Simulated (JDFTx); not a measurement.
# SiOs: equation of state with PBEsol

The system is SiOs.

```
Os Si
1.0
     2.93779    0.00000    0.00000
     0.00000    2.93779    0.00000
     0.00000    0.00000    2.93779
Os Si
1 1
Cartesian
  0.0000 0.0000 0.0000
  1.4689 1.4689 1.4689
```

The cell comes from a database or a generator and needn't be the stable form of this composition.

| Property | Result |
| --- | --- |
| Program | JDFTx 1.7.0 (patched build) |
| Task | equation of state |
| Functional | PBEsol |
| Potentials or basis | PseudoDojo-SR-PBEsol-0.4.1-standard with smoothed tails |
| Cutoff | 1007 eV |
| Density cutoff | 8055 eV |
| k mesh | 9 × 9 × 9 |
| Occupations | fermi-dirac, width 0.05 eV |
| Spin | no spin polarisation |
| Local potential set to -Z/r beyond | 6 bohr |
| Density cutoff over wavefunction cutoff | 8 |
| Max SCF steps | 100 |
| SCF threshold on the energy | 1e-09 Ha |
| Solver of the electrons | scf |

* Equilibrium volume: 12.63 Å³/atom
* Bulk modulus: 312 GPa
* Pressure derivative of the bulk modulus: 4.9

Energy against volume, from the lowest point:
```csv
volume (Å³/atom),energy (meV/atom)
11.917,43.80
12.170,17.40
12.424,3.24
12.677,0.00
12.931,6.51
13.185,21.66
13.438,44.43
```

Spin-orbit coupling is left out, which matters for the levels of Os.
